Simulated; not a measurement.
**FeNi (Tetrataenite): the effect of functional**

The system is FeNi (Tetrataenite).

```
CELL_PARAMETERS angstrom
2.53300 0.00000 0.00000
0.00000 2.53300 0.00000
0.00000 0.00000 3.58200
ATOMIC_POSITIONS crystal
Ni 0.50000 0.50000 0.50000
Fe 0.00000 0.00000 0.00000
```

Alike in all runs:

- Program: an electronic-structure code
- Task: band structure
- Potentials or basis: all-electron LAPW, scalar-relativistic
- Cutoff: 298 eV (chosen from the basis error)
- Basis error allowed: 0.001 eV/atom
- k mesh: 10 × 10 × 8
- Occupations: fermi-dirac, width 0.05 eV
- Spin: collinear spin, ferromagnetic start
- Starting moments: [1.0, 3.0] μB

```csv
functional,pressure (GPa),moment (μB)
PBEsol,?,?
LDA,-19.2,3.27
r2SCAN,-5.9,3.52
```

What does the run with functional PBEsol give?

Pressure -11.6 GPa; moment 3.31 μB.

Cost: 3 timed runs behind this (inputs of 2 atoms) took 33 to 64 s of wall time each, on 2 threads of Arm Neoverse V2. The hosts were shared, so the times are rough. The program was a development build.
